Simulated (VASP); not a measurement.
# PtS (P4_2/mmc) in VASP: notebook, part 2 of 2

VASP 6.6.1.

### Step 3. Relaxation of cell and atoms, PBE

This run uses another cell than the first one, of 18.67 Å³/atom, 0.980 times its volume.

File INCAR:

```
PREC     = Accurate       # precision mode
ENCUT    = 600            # plane-wave cutoff, eV
EDIFF    = 1E-6           # SCF threshold, eV
ISMEAR   = 0              # smearing method
SIGMA    = 0.02           # smearing width, eV
LREAL    = False          # projectors in reciprocal space
LASPH    = True           # aspherical terms in the spheres
NELM     = 100            # most SCF steps
ALGO     = Fast           # electronic algorithm
ISIF     = 3              # what is computed and relaxed
LWAVE    = False          # write WAVECAR
LCHARG   = False          # write CHGCAR
GGA      = PE             # functional
IBRION   = 2              # ionic algorithm
NSW      = 100            # ionic steps
EDIFFG   = -0.01          # ionic threshold
```

File KPOINTS:

```
regular mesh
0
Gamma
  10 10 6
```

File POSCAR:

```
PtS
1.0
    3.4944617700      0.0000000000      0.0000000000
    0.0000000000      3.4944617700      0.0000000000
    0.0000000000      0.0000000000      6.1162939100
Pt S
2 2
Direct
    0.5000000000      0.0000000000      0.5000000000
    0.0000000000      0.5000000000      0.0000000000
    0.0000000000      0.0000000000      0.7500000000
    0.0000000000      0.0000000000      0.2500000000
```

Potentials or basis: VASP PAW PBE potentials, release 64 (Pt, S).

The run is started by

```console
$ cat potpaw_PBE.64/Pt/POTCAR potpaw_PBE.64/S/POTCAR > POTCAR
$ mpirun -np 1 vasp_std > vasp.out
```

Wall time 3.4 min (1 thread of Intel Xeon Platinum 8559C (Emerald Rapids), shared host); peak memory 0.29 GiB.

The run converged. Its results:

* Free energy: -22.1579 eV
* Relaxed volume: 19.02 Å³/atom
* Relaxed cell: a = 3.529 Å, b = 3.529 Å, c = 6.109 Å, α = 90.00°, β = 90.00°, γ = 90.00°
* Space group after relaxing (to 0.05 Å): P4_2/mmc (No. 131)
* Energy gained by relaxing: 2.6 meV/atom
* Ionic steps: 5
* Pressure after relaxing: 0.0 GPa
* Band gap on the k mesh: 0.36 eV, direct

Step by step:
| step | energy change (eV) | largest force (eV/Å) | pressure (GPa) | volume (Å³) |
| --- | --- | --- | --- | --- |
| 1 | 0.0000 | 0.0000 | 2.31 | 74.69 |
| 2 | 0.0076 | 0.0000 | -3.00 | 77.64 |
| 3 | -0.0086 | 0.0000 | -0.03 | 75.91 |
| 4 | -0.0101 | 0.0000 | -0.01 | 76.01 |
| 5 | -0.0104 | 0.0000 | 0.00 | 76.09 |

Final structure:
```
Pt S
1.0
     3.52918    0.00000    0.00000
     0.00000    3.52918    0.00000
     0.00000    0.00000    6.10902
Pt S
2 2
Direct
  0.50000 0.00000 0.50000
  0.00000 0.50000 0.00000
  0.00000 0.00000 0.75000
  0.00000 0.00000 0.25000
```

Levels at points of the mesh, in eV from the valence-band top:
```tsv
k point	band 14	band 15	band 16	band 17	band 18	band 19
(0.00, 0.00, 0.00)	-1.77	-1.75	-1.36	3.36	3.36	3.53
(0.50, 0.00, 0.00)	-0.88	-0.41	-0.36	1.53	2.60	2.71
(0.50, 0.50, 0.00)	-1.77	0.00	0.00	0.36	1.46	4.10
(0.00, 0.00, 0.50)	-1.90	-0.34	-0.34	1.49	1.49	5.57
(0.50, 0.00, 0.50)	-1.77	-1.69	-0.50	1.98	3.39	3.95
(0.50, 0.50, 0.50)	-1.04	-0.20	-0.20	1.58	1.58	3.47
```

Caveat: spin-orbit coupling is left out, which moves the levels of the heavy elements. As with any semilocal functional, this PBE gap is likely too small.

### Step 4. Single point, PBE

This run uses another cell than the first one, of 18.67 Å³/atom, 0.980 times its volume.

File INCAR:

```
  PREC = Accurate
  ENCUT = 520
  EDIFF = 1E-7
  ISMEAR = 0
  SIGMA = 0.1
  LREAL = False
  LASPH = True
  NELM = 100
  ALGO = Normal
  ISIF = 2
  LWAVE = False
  LCHARG = True
  GGA = PE
  LELF = True
  LVHAR = True
  NBANDS = 24
```

File KPOINTS:

```
regular mesh
0
Gamma
  6 6 4
```

POSCAR is that of step 3.

Potentials or basis: VASP PAW PBE potentials, release 64 (Pt, S).

The run is started by

```console
$ cat potpaw_PBE.64/Pt/POTCAR potpaw_PBE.64/S/POTCAR > POTCAR
$ mpirun -np 1 vasp_std > vasp.out
```

OUTCAR:

```text
PREC = Accurate
   ENCUT = 520
   EDIFF = 1E-7
   ISMEAR = 0
   LREAL = False
   LASPH = True
   NELM = 100
   ISIF = 2
   GGA = PE

 ion  position               nearest neighbor table
   1  0.500  0.000  0.500-   3 2.32   4 2.32   3 2.32   4 2.32
   2  0.000  0.500  0.000-   3 2.32   4 2.32   3 2.32   4 2.32
   3  0.000  0.000  0.750-   1 2.32   2 2.32   2 2.32   1 2.32
   4  0.000  0.000  0.250-   1 2.32   2 2.32   2 2.32   1 2.32

  LATTYP: Found a simple tetragonal cell.
 ALAT       =     3.4944617700
 C/A-ratio  =     1.7502821071

  Lattice vectors:

 A1 = (   3.4944617700,   0.0000000000,   0.0000000000)
 A2 = (   0.0000000000,   3.4944617700,   0.0000000000)
 A3 = (   0.0000000000,   0.0000000000,   6.1162939100)

Analysis of symmetry for initial positions (statically):
=====================================================================
 Subroutine PRICEL returns:
 Original cell was already a primitive cell.
[... 174 lines left out ...]
  free energy    TOTEN  =       -22.13995728 eV

  energy without entropy =      -22.13993097  energy(sigma->0) =      -22.13994413

 E-fermi :   6.9160     XC(G=0): -10.8389

 val. band max:        6.7057720624   @ k =   0.5000   0.5000   0.0000
 cond. band min:       7.1022975882   @ k =   0.5000   0.5000   0.0000
 fundamental gap:      0.3965255258
 Fermi energy:         6.9160055617

 k-point     1 :       0.0000    0.0000    0.0000
  band No.  band energies     occupation
      1      -8.7080      2.00000
      2      -6.5776      2.00000
      3      -2.0995      2.00000
      4       0.4463      2.00000
      5       0.4463      2.00000
      6       2.4481      2.00000
[... 637 lines left out ...]
     23      15.1161      0.00000
     24      15.5395      0.00000

 [... further k-points ...]

------------------------ aborting loop because EDIFF is reached ----------------------------------------

  FORCE on cell =-STRESS in cart. coord.  units (eV):
  Direction    XX          YY          ZZ          XY          YZ          ZX
  --------------------------------------------------------------------------------------
  -------------------------------------------------------------------------------------
  Total        1.1417325      1.1417325      0.9515583      0.0000000      0.0000000      0.0000000
  in kB       24.4921001     24.4921001     20.4125403      0.0000000      0.0000000      0.0000000
  external PRESSURE =      23.1322468 kB  Pullay stress =       0.0000000 kB

 VOLUME and BASIS-vectors are now :
 -----------------------------------------------------------------------------
  energy-cutoff  :      520.00
  volume of cell :       74.69
      direct lattice vectors                 reciprocal lattice vectors
     3.494461770  0.000000000  0.000000000     0.286167103  0.000000000  0.000000000
     0.000000000  3.494461770  0.000000000     0.000000000  0.286167103  0.000000000
     0.000000000  0.000000000  6.116293910     0.000000000  0.000000000  0.163497702

 POSITION                                       TOTAL-FORCE (eV/Angst)
 -----------------------------------------------------------------------------------
      1.74723      0.00000      3.05815         0.000000     -0.000000      0.000000
      0.00000      1.74723      0.00000         0.000000     -0.000000      0.000000
      0.00000      0.00000      4.58722         0.000000      0.000000     -0.000000
      0.00000      0.00000      1.52907         0.000000      0.000000     -0.000000
 -----------------------------------------------------------------------------------
    total drift:                                0.000000      0.000000      0.000000

  FREE ENERGIE OF THE ION-ELECTRON SYSTEM (eV)
  ---------------------------------------------------
  free  energy   TOTEN  =       -22.1399572822 eV

  energy  without entropy=      -22.1399309712  energy(sigma->0) =      -22.13994413
```

Wall time 30 s (1 thread of Intel Xeon Platinum 8559C (Emerald Rapids), shared host); peak memory 0.2 GiB.

What came out:

```yaml
Free_energy: -22.1400 eV
Pressure: 2.3 GPa
Band_gap_on_the_k_mesh: 0.40 eV, direct
```

Levels at points of the mesh, in eV from the valence-band top:
```
           k point  band 14  band 15  band 16  band 17  band 18  band 19
(0.00, 0.00, 0.00)    -1.90    -1.80    -1.50     3.39     3.39     3.62
(0.50, 0.00, 0.00)    -0.94    -0.43    -0.37     1.39     2.60     2.75
(0.50, 0.50, 0.00)    -1.87     0.00     0.00     0.40     1.37     4.20
(0.00, 0.00, 0.50)    -1.96    -0.34    -0.34     1.47     1.47     5.66
(0.50, 0.00, 0.50)    -1.85    -1.80    -0.52     2.06     3.43     3.85
(0.50, 0.50, 0.50)    -1.12    -0.21    -0.21     1.65     1.65     3.39
```

Caveat: spin-orbit coupling is left out, which moves the levels of the heavy elements. PBE gaps usually lie below the measured ones, often by a third to a half.

### Step 5. Overview

| task | cell | k mesh | cutoff (eV) | smearing | gap on the mesh (eV) | pressure (GPa) |
| --- | --- | --- | --- | --- | --- | --- |
| single point | P4_2/mmc, 19.06 Å³/atom | 10 × 10 × 6 | 520 | gaussian 0.02 eV | 0.35 | -0.3 |
| relaxation of cell and atoms | relaxed | 10 × 10 × 6 | 600 | gaussian 0.02 eV | 0.36 | 0.0 |
| single point | P4_2/mmc, 18.67 Å³/atom | 6 × 6 × 4 | 520 | gaussian 0.1 eV | 0.40 | 2.3 |

Alike in all rows: level PBE; potentials or basis VASP PAW PBE potentials, release 64 (Pt, S); no spin polarisation.

Caveats: spin-orbit coupling is left out, which moves the levels of the heavy elements.

Absolute energies hang on the potentials; compare differences alone.
